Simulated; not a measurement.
## Cu$_{2}$O: strain energy, fitted

Cu$_{2}$O, Pn-3m, a = 4.298 Å. The program: PBE, PAW, 420 eV, Γ-centred 8×8×8 mesh on 6 atoms, Gaussian smearing 0.02 eV; no spin polarisation. Series: uniaxial strain along a, with b, c and atoms relaxed; x is the strain in per cent. y is the free energy over the unstrained cell, V0 = 13.235 Å³/atom.

| x (%) | y (meV/atom) |
| --- | --- |
| -3.0 | 1.04 |
| -2.0 | 0.48 |
| -1.0 | 0.13 |
| 0.0 | 0.00 |
| 1.0 | 0.13 |
| 2.0 | ? |
| 3.0 | 1.06 |

Problem. Fit y = c2 x² + c3 x³ to the other rows, turn c2 into a modulus, and predict the missing energy.

Solution. Least squares on the rows shown. y = 0.1172 x² + 0.0002948 x³. In eV per unit strain² c2 is 1.172; this is Young's modulus along the axis (E = ½ Y V0 ε²): 2 × 1.172 × 160.2 / (13.235) = 28 GPa. Energies this small carry numerical noise of a few hundredths of a meV. With a term in x⁴ added, the coefficient of x² becomes 0.1259, 7 % more, which shows how far this figure hangs on the form. At x = 2.0 the fit asked for gives 0.47 meV/atom. The run gave 0.47 meV/atom, the same to the digits shown.

Cost: 14 of the runs behind this (inputs of 6 atoms) took 8.7 to 89 s of wall time each (median 18 s), on one thread of AMD EPYC 7B13 (Zen 3) or Intel Xeon Platinum 8259CL (Skylake/Cascade Lake). The hosts were shared, and the program was a development build.
